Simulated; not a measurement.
The cell below derives from a database structure.

Input and command of a plane-wave DFT calculation:

```yaml
crystal:
  lattice:
    - [3.2672887, 0.0, 0.0]
    - [-1.63364435, 2.82955501, 0.0]
    - [0.0, 0.0, 6.43147993]
  atoms:
    - { symbol: Ti, position: [0.0, 0.0, 0.0] }
    - { symbol: Ti, position: [0.0, 0.0, 0.5] }
    - { symbol: S, position: [0.33333333, 0.66666667, 0.25] }
    - { symbol: S, position: [0.66666667, 0.33333333, 0.75] }
basis:
  ecutwfc: 420
kpoints:
  mp_grid: { grid: [18, 18, 8] }
hamiltonian:
  xc: pbe
scf:
  occupations: { method: gaussian, width: 0.1 }
output:
  forces: true
  stress: true
  eigenvalues: true
relax:
  adjacent_minimum: "off"
  f_tol: 0.01
  max_steps: 80
  cell: { stress_tol: 0.05 }
```

```bash
dft run input.yaml --threads 1 --pin off --max-ram 2560MiB --backend cpu --events-out ev --progress --plain --runs-dir out
```

Processor: Intel(R) Xeon(R) Processor @ 2.70GHz, 1 thread, on a host shared with other jobs.

Q: Estimate time, memory and problem size.

A: About 92 s, peak memory 0.52 GiB. It solves 22 bands at 185 k points (after reduction by symmetry) with about 1173 plane waves (on the last cell), in 26 SCF iterations over 4 ionic steps.
